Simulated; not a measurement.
Te4Mo3 — 97Mo nuclear quadrupole resonance

Cell: a measured structure from the Crystallography Open Database (COD), its atoms then relaxed with PBE in this cell.

```cif
data_Te4Mo3
_symmetry_space_group_name_H-M 'R-3:H'
_symmetry_Int_Tables_number 148
_cell_length_a 10.1790
_cell_length_b 10.1790
_cell_length_c 11.6740
_cell_angle_alpha 90.000
_cell_angle_beta 90.000
_cell_angle_gamma 120.000
loop_
_atom_site_label
_atom_site_type_symbol
_atom_site_symmetry_multiplicity
_atom_site_Wyckoff_symbol
_atom_site_fract_x
_atom_site_fract_y
_atom_site_fract_z
Te1 Te 6 c 0.0000 0.0000 0.2928
Te3 Te 18 f 0.2954 0.3331 0.5806
Mo Mo 18 f 0.5243 0.3514 0.4319
```

One atom of each set is listed; the run and its k-mesh use a cell of 14 atoms with edges of 7.05, 7.05, 7.05 Å.

Computed with an electronic-structure code: DFT, PBE, plane waves and PAW (field gradients read without the response of the frozen cores, which leaves them typically 4 to 6 % off), scalar-relativistic, 420 eV cutoff, Γ-centred 5×5×5 k-points, Fermi–Dirac smearing 0.05 eV.

97Mo: I = 5/2, Q = 255.0 mb (year-2017 value). Static lattice, zero field.

Q: The simulated lines lie at 3.52, 6.25 MHz. What are |C_Q|, η and |V_zz| at Mo?

A: For I = 5/2 and η = 0 the lines are 3|C_Q|/20 and twice that; η pulls their ratio below 2. Here |C_Q| = 21.2 MHz, η = 0.32 and |V_zz| = 3.45 × 10²¹ V/m². The calculation gives V_zz positive; the lines don't show the sign. The site has 4 Mo at 2.68–2.77 Å, 5 Te at 2.73–2.84 Å.

With no gap above 0.1 eV, as in a metal, the gradients converge slowly in k; expect changes of a tenth or more on a denser mesh. Without spin–orbit coupling the gradients at and beside Te can be off by some per cent, at some sites by more.

Time and hardware: the run behind this (14 atoms in its input) took 89 s on one thread of AMD EPYC 9R45 (Zen 5), with a peak memory of 1.2 GiB. Command: `dft run input.yaml --threads 1 --pin off --max-ram 3072MiB --backend cpu --events-out ev --progress --plain --runs-dir out`. The host was shared with other jobs. The program was a development build.
